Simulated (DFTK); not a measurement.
SiC (Moissanite 3C):

```
CELL_PARAMETERS angstrom
0.00000 2.17900 2.17900
2.17900 0.00000 2.17900
2.17900 2.17900 0.00000
ATOMIC_POSITIONS crystal
Si 0.00000 0.00000 0.00000
C 0.75000 0.75000 0.75000
```

Base run:

| Item | Value |
| --- | --- |
| Program | DFTK 0.8.2 |
| Functional | PBEsol |
| Potentials or basis | SG15 1.2 (PBE) |
| Cutoff | 1225 eV |
| k mesh | 10 × 10 × 10 |
| Occupations | fermi-dirac, width 0.05 eV |
| Spin | no spin polarisation |

Its results: band gap on the k mesh 1.23 eV, indirect (least direct gap 4.41 eV); pressure 2.7 GPa.

Question: After a change of settings the same cell gave: band gap on the k mesh 1.69 eV, indirect (least direct gap 5.04 eV); pressure 1.2 GPa. Which change was it?
A. functional from PBEsol to LDA
B. functional from PBEsol to RPBE
C. functional from PBEsol to SCAN
D. functional from PBEsol to WC

Answer: C.

SCAN gives the wider gap, since meta-GGAs in the generalised Kohn-Sham scheme recover part of the derivative discontinuity.

Caveats: the potentials were made for another functional, which shifts forces and pressure.

Timing: 11 timed runs behind this (inputs of 2 atoms) took 69 s to 3.2 min of wall time each (median 81 s), on one thread of AMD EPYC 9R45 (Zen 5) or Intel Xeon 6975P-C (Granite Rapids). For example: LDA single point, 69 s; SCAN single point, 3.2 min. This isn't a like-for-like benchmark. The hosts were shared, so the times are rough.
